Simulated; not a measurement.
Input for the program (plane-wave DFT, PAW):

```yaml
crystal:
  lattice:
    - [2.7266616853, 0.0, -0.0088125883]
    - [0.0, 5.0461570262, 0.0]
    - [-2.7103519712, 0.0, 5.055068843]
  atoms:
    - { symbol: W, position: [0.0, 0.5, 0.0] }
    - { symbol: W, position: [0.0, 0.0, 0.5] }
    - { symbol: O, position: [0.7195144486, 0.7195461364, 0.2195143046] }
    - { symbol: O, position: [0.2804855514, 0.2195461364, 0.2804856954] }
    - { symbol: O, position: [0.2804855514, 0.2804538636, 0.7804856954] }
    - { symbol: O, position: [0.7195144486, 0.7804538636, 0.7195143046] }
basis:
  ecutwfc: 420
kpoints:
  mp_grid: { grid: [14, 8, 14] }
hamiltonian:
  xc: pbe
scf:
  occupations: { method: gaussian, width: 0.1 }
output:
  forces: true
  stress: true
  eigenvalues: true
relax:
  adjacent_minimum: "off"
  f_tol: 0.01
  max_steps: 30
  cell: { stress_tol: 0.1, fix: [volume] }
```

Launched with
```bash
dft run input.yaml --threads 1 --pin off --max-ram 2560MiB --backend cpu --events-out ev --progress --plain --runs-dir out
```

All numbers below come from DFT PBE, scalar-relativistic, plane waves, PAW.

From the run's log, abridged (final results; tables in files aren't shown):

```
SCF 4 converged in 4 iterations: F = -23040.573664 eV  dr2 = 1.81e-10
SCF converged after 4 iterations
Free energy (F): -23040.573664 eV
Harris-Foulkes:  -23040.573664 eV  (|F-HF|=1.16e-10)
Internal energy: -23040.566417 eV  (E = F + TS)
E sigma→0 (E₀):  -23040.570040 eV
Entropy (-TS):   -0.007247 eV (-1.208 meV/atom)
Fermi energy:    13.545607 eV
--- Per-component energies (eV) ---
  E_band       = -378.377938
  E_kinetic    = 1594.995854
  E_local      = -3208.014528  (includes V_loc(G=0)·N_el)
  E_nonlocal   = 191.362713
  E_hartree    = 1141.766974
  E_xc         = -824.628419
  E_vxc        = -848.422802  (∫ρ·V_xc dr)
  E_paw        = -17756.494750  (= ΣΔE_a)
  E_vpaw       = -391.843238  (= ΣTr[D̂ρ^β])
  E_aug_tail   = 0.009783  (compensation charges beyond the density's cutoff)
  E_ewald      = -4179.564044
  E_smearing   = -0.007247  (= −TS)
--- Forces (eV/Å), atoms counted from 1 ---
  atom   1  W      0.00000000     0.00000000     0.00000000
  atom   2  W      0.00000000     0.00000000     0.00000000
  atom   3  O     -0.00001283    -0.00407095    -0.00396934
  atom   4  O      0.00001283    -0.00407095     0.00396934
  atom   5  O      0.00001283     0.00407095     0.00396934
  atom   6  O     -0.00001283     0.00407095    -0.00396934
--- Stress (GPa, compression-positive) ---
       -7.989364       0.000000       0.000098
        0.000000      -7.959923       0.000000
        0.000098       0.000000      -7.959080
  P = ⅓ Tr σ = -7.9695 GPa (-79.695 kbar)
--- Band table (eV; the first three rows and the last of 320) ---
  k-point 0: bands = ["-61.9708", "-61.9683", "-26.3661", "-26.3661", "-26.2269", "-26.2269", "-25.6890", "-25.6737", "-7.4483", "-6.5110", "-5.7130", "-5.7129", "4.0904", "4.6638", "5.5902", "7.9395", "7.9397", "8.0854", "8.0856", "9.7681", "9.8733", "9.8736", "10.4287", "10.6248", "10.7002", "10.8423", "13.1007", "14.7519", "14.7519", "16.6713", "16.9068", "17.0788"]
  k-point 1: bands = ["-61.9707", "-61.9683", "-26.3652", "-26.3652", "-26.2279", "-26.2278", "-25.6888", "-25.6739", "-7.4305", "-6.5039", "-5.7374", "-5.7236", "4.1327", "4.6947", "5.6216", "7.8753", "7.8948", "8.0914", "8.0934", "9.7354", "9.7571", "9.8182", "10.3998", "10.6868", "10.7108", "10.9095", "13.1744", "14.7836", "14.7902", "16.7088", "16.8562", "17.1389"]
  k-point 2: bands = ["-61.9707", "-61.9684", "-26.3628", "-26.3627", "-26.2306", "-26.2305", "-25.6883", "-25.6745", "-7.3777", "-6.4835", "-5.8080", "-5.7546", "4.2567", "4.7857", "5.7160", "7.6959", "7.7603", "8.1085", "8.1163", "9.4003", "9.7237", "9.7273", "10.3188", "10.6351", "10.8981", "11.0583", "13.3741", "14.8747", "14.8981", "16.6942", "16.8362", "17.3125"]
  k-point 319: bands = ["-61.9066", "-61.9066", "-26.6584", "-26.6584", "-26.2442", "-26.2442", "-26.0780", "-26.0780", "-6.4879", "-6.4879", "-5.3944", "-5.3944", "5.0677", "5.0677", "5.2637", "5.2637", "7.5179", "7.5179", "8.5340", "8.5340", "8.6464", "8.6464", "9.6939", "9.6939", "12.2079", "12.2079", "14.9832", "14.9832", "16.8856", "16.8856", "17.6743", "17.6743"]
--- Relaxed structure (3 steps of the walk, 3 accepted, 1 SCFs on fresh bases) ---
  F+E_penalty+E_count = -23040.57366367 eV   max|allowed force component| = 4.071e-3 eV/Å   (the final SCF, on the basis selected at the relaxed cell)
  cell:  # Å, volume = 69.4330 Å³
    - [2.73089736, 0.0, -0.00882632]
    - [0.0, 5.04235819, 0.0]
    - [-2.71460076, 0.0, 5.05105160]
  atoms:
    - { symbol: W, position: [0.0, 0.49999999, 0.0] }
    - { symbol: W, position: [0.0, 0.0, 0.5] }
    - { symbol: O, position: [0.71901357, 0.71903361, 0.21901357] }
    - { symbol: O, position: [0.28098642, 0.21903361, 0.28098642] }
    - { symbol: O, position: [0.28098642, 0.28096638, 0.78098642] }
    - { symbol: O, position: [0.71901357, 0.78096638, 0.71901357] }
```

The relaxation met its thresholds.

Time: 3.2 min on 1 thread of AMD EPYC (Zen 3), on a shared host, peak memory 0.77 GiB.

Spin–orbit coupling is left out, which can shift energies with elements as heavy as these. Spin polarisation was left out, and a magnetic state may lie lower.